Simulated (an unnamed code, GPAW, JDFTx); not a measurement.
**One calculation of YN, 3 ways**

```
CELL_PARAMETERS angstrom
0.00000 2.43850 2.43850
2.43850 0.00000 2.43850
2.43850 2.43850 0.00000
ATOMIC_POSITIONS crystal
Y 0.00000 0.00000 0.00000
N 0.50000 0.50000 0.50000
```

Alike in all runs: task single point; functional LDA; k mesh 9 × 9 × 9; occupations gaussian, width 0.02 eV; no spin polarisation; no spin-orbit coupling. LDA stands for any of its common fits. Pressure is positive in compression and, in plane waves, holds the error of the finite cutoff.

```csv
program and potentials,plane-wave cutoff (eV),notes,pressure (GPa)
"JDFTx, PseudoDojo-SR-LDA-0.4.1-standard with smoothed tails",1143,-,?
"GPAW, the program's PAW data sets (release 1.2.1) made for this functional",800,-,-7.23
"unnamed code, all-electron LAPW, scalar-relativistic",-,-,-5.90
```

Q: Estimate from the other rows what the run with JDFTx, PseudoDojo-SR-LDA-0.4.1-standard with smoothed tails gave.

A: Pressure -5.94 GPa. The other rows, which needn't bracket it: pressure -7.23 to -5.90.

Time and hardware: 3 timed runs behind this (inputs of 2 atoms) took 4.8 to 67 s of wall time each, on one thread of various Arm Neoverse and Intel Xeon processors. The hosts were shared with other jobs. The unnamed code was a development build.
